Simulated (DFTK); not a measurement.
# CsAu under changes of volume

One of the cells (38.600 Å³/atom); the others are scaled copies at fixed shape and fractional positions:

```
Au Cs
1.0
     4.25800    0.00000    0.00000
     0.00000    4.25800    0.00000
     0.00000    0.00000    4.25800
Au Cs
1 1
Direct
  0.00000 0.00000 0.00000
  0.50000 0.50000 0.50000
```

- Program: DFTK 0.8.2
- Functional: PBEsol
- Potentials or basis: dojo.nc.sr.pbesol.v0_4_1.standard.upf (PBEsol)
- Cutoff: 1034 eV
- k mesh: 6 × 6 × 6
- Occupations: fermi-dirac, width 0.05 eV
- Spin: no spin polarisation

| volume (Å³/atom) | energy over the lowest point (meV/atom) | pressure (GPa) | gap on the mesh (eV) |
| --- | --- | --- | --- |
| 36.284 | 0.00 | -0.1 | 0.81 |
| 37.056 | 1.37 | -0.4 | 0.84 |
| 37.828 | ? | ? | ? |
| 38.600 | 7.79 | -0.9 | 0.90 |
| 39.372 | 12.54 | -1.1 | 0.93 |
| 40.144 | 18.14 | -1.2 | 0.96 |
| 40.916 | 24.48 | -1.4 | 0.98 |

**Question.** What does the run at 37.828 Å³/atom give?

**Answer.** Energy over the lowest point 4.02 meV/atom; pressure -0.7 GPa; gap on the mesh 0.87 eV.

Worked out: A Birch-Murnaghan fit of order 3 (a polynomial in V^(-2/3)) to the other rows has its minimum at 35.94 Å³/atom, just outside them, with B0 = V·E''(V) = 15.0 GPa and B' = 5.3. It gives 4.02 meV/atom at 37.828 Å³/atom, against the run's 4.02, and -dE/dV = -0.7 GPa, against -0.7. A straight line through the other rows of the gap, of slope 1.44 eV per unit of ln V, gives 0.87 eV, against the run's 0.87.

Energies are extrapolated to zero smearing.

Caveats: the minimum lies near or beyond the end of the volumes run; spin-orbit coupling is left out, which moves the levels of the heavy elements.

A mesh can miss the band edges.

Timing: 7 timed runs behind this (PBEsol single point; inputs of 2 atoms) took 59 to 66 s of wall time each (median 61 s), on one thread of Intel Xeon 6975P-C (Granite Rapids). Launch command: `julia --threads=1 run.jl`. The hosts were shared with other jobs.
